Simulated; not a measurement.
# Equilibrium volume of Sc by functional

Space group P6_3/mmc (No. 194). a = 3.309 Å, b = 3.309 Å, c = 5.268 Å, α = 90.00°, β = 90.00°, γ = 120.00°
| atom | site | symmetry | x | y | z |
| --- | --- | --- | --- | --- | --- |
| Sc | 2c | -6m2 | 0.3333 | 0.6667 | 0.2500 |

The runs use the primitive cell with vectors (3.309, 0.000, 0.000), (-1.654, 2.866, 0.000), (0.000, 0.000, 5.268) Å, to which the k mesh refers.

The cell is COD entry 9011704, as deposited and not checked against the literature; nothing was relaxed.

All-electron LAPW, scalar-relativistic.

Numerical set-up: a Γ-centred 13×13×7 k mesh, Fermi–Dirac smearing of 0.03 eV, basis error target 0.5 meV/atom, no spin polarisation.

With PBE, a Birch–Murnaghan fit over five volumes gives V0 = 24.66 Å³/atom, B0 = 54.6 GPa and B0′ = 3.45. At the listed cell (24.97 Å³/atom) the functionals give these pressures:

```csv
functional,P (GPa)
PBE,-0.68
LDA,-5.29
PBEsol,-2.82
r²SCAN,-0.07
```

Q: Taking the stiffness at this cell, B = B0 + B0′P = 52.3 GPa, to hold for all functionals, estimate each one's zero-pressure volume for this shape.

A: Murnaghan's form from the cell, V0 = V (1 − B0′P/B)^(−1/B0′), gives PBEsol 23.77, r²SCAN 24.94 Å³/atom, against 24.66 for PBE; in length, PBEsol -1.2 %, r²SCAN +0.4 % from PBE. Each functional's own stiffness differs, by 20 to 30 % at times, and the shifts of volume are uncertain by as much. LDA lies too far from zero pressure for this estimate.

Q: A second r²SCAN run at V/V(cell) = 1.04 gives -2.09 GPa. Use both r²SCAN points to improve its estimate.

A: The mean modulus over that step is −ΔP/Δln V = 51 GPa. A Murnaghan curve with the same B0′ through both points has B0 = 55 GPa and V0 = 24.94 Å³/atom, which confirms the first estimate of 24.94.

Timing: 9 timed runs behind this (inputs of 2 atoms) needed 4.9 to 16 s of wall time each (median 8.1 s), on one thread (processor not recorded). The program was a development build.
